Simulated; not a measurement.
Here is a calculation.

The input input.yaml:

```yaml
crystal:
  lattice:
    - [0.0, 2.2535006075, 2.2535006075]
    - [2.2535006075, 0.0, 2.2535006075]
    - [2.2535006075, 2.2535006075, 0.0]
  atoms:
    - { symbol: Ga, position: [0.0, 0.0, 0.0] }
    - { symbol: "N", position: [0.25, 0.25, 0.25] }
kpoints:
  mp_grid: { grid: [10, 10, 10] }
  band_path:
    path:
      - [0.0, 0.0, 0.0]
      - [0.5, 0.0, 0.5]
      - [0.5, 0.25, 0.75]
      - [0.375, 0.375, 0.75]
      - [0.0, 0.0, 0.0]
      - [0.5, 0.5, 0.5]
      - [0.625, 0.25, 0.625]
      - [0.5, 0.25, 0.75]
    npoints: 10
scf:
  occupations: { method: fermi_dirac, width: 0.05 }
hamiltonian:
  xc: r2scan
  pseudopotentials: { kind: all_electron, lapw: { basis_error: 0.001 } }
output:
  forces: true
  stress: true
  eigenvalues: true
```

Potentials or basis: all-electron LAPW, scalar-relativistic.

Run with:

```bash
$ dft run input.yaml --threads 1 --pin off --max-ram 3072MiB --backend cpu --events-out ev --progress --plain --runs-dir out
```

Q: What does it give for the band gap along the path?

A: 2.15 eV, direct.

Q: What does it give for the band gap on the k mesh?

A: 2.15 eV, direct.

Q: Predict the pressure.

A: -1.1 GPa.

Levels at the corners of the path, in eV from the valence-band top:
| point | band 11 | band 12 | band 13 | band 14 | band 15 | band 16 | band 17 | band 18 |
| --- | --- | --- | --- | --- | --- | --- | --- | --- |
| Γ | -13.55 | 0.00 | 0.00 | 0.00 | 2.15 | 11.02 | 11.02 | 11.02 |
| X | -12.01 | -6.21 | -2.78 | -2.78 | 3.77 | 7.27 | 12.59 | 14.96 |
| W | -11.73 | -5.75 | -3.79 | -3.69 | 6.73 | 9.14 | 10.97 | 11.86 |
| K | -11.85 | -5.93 | -4.34 | -2.23 | 5.47 | 8.56 | 11.89 | 13.69 |
| Γ | -13.55 | 0.00 | 0.00 | 0.00 | 2.15 | 11.02 | 11.02 | 11.02 |
| L | -12.40 | -7.14 | -1.00 | -1.00 | 5.19 | 9.45 | 11.00 | 11.00 |
| U | -11.85 | -5.93 | -4.34 | -2.23 | 5.47 | 8.56 | 11.89 | 13.69 |
| W | -11.73 | -5.75 | -3.79 | -3.69 | 6.73 | 9.14 | 10.97 | 11.86 |

**What was measured.**

A printed reference work, textbook reports, for a bulk crystal of GaN at 0 K: band gap 3.299 eV (direct).

A measured gap of GaN is 3.299 eV (direct; 0 K; a printed reference work, textbook); the calculated 2.15 eV misses it by -1.15 eV. Spin-orbit coupling on Ga is left out. The value is that of r2SCAN, without temperature or zero-point motion. The cell is a database's relaxed one, not the measured one, which moves gaps too.

Timing: the r2SCAN band structure behind this (2 atoms in its input) took 44 s of wall time on one thread of Intel Xeon at 2.5 GHz (Skylake/Cascade Lake), with a peak memory of 0.37 GiB. The host was shared with other jobs. The program was a development build.
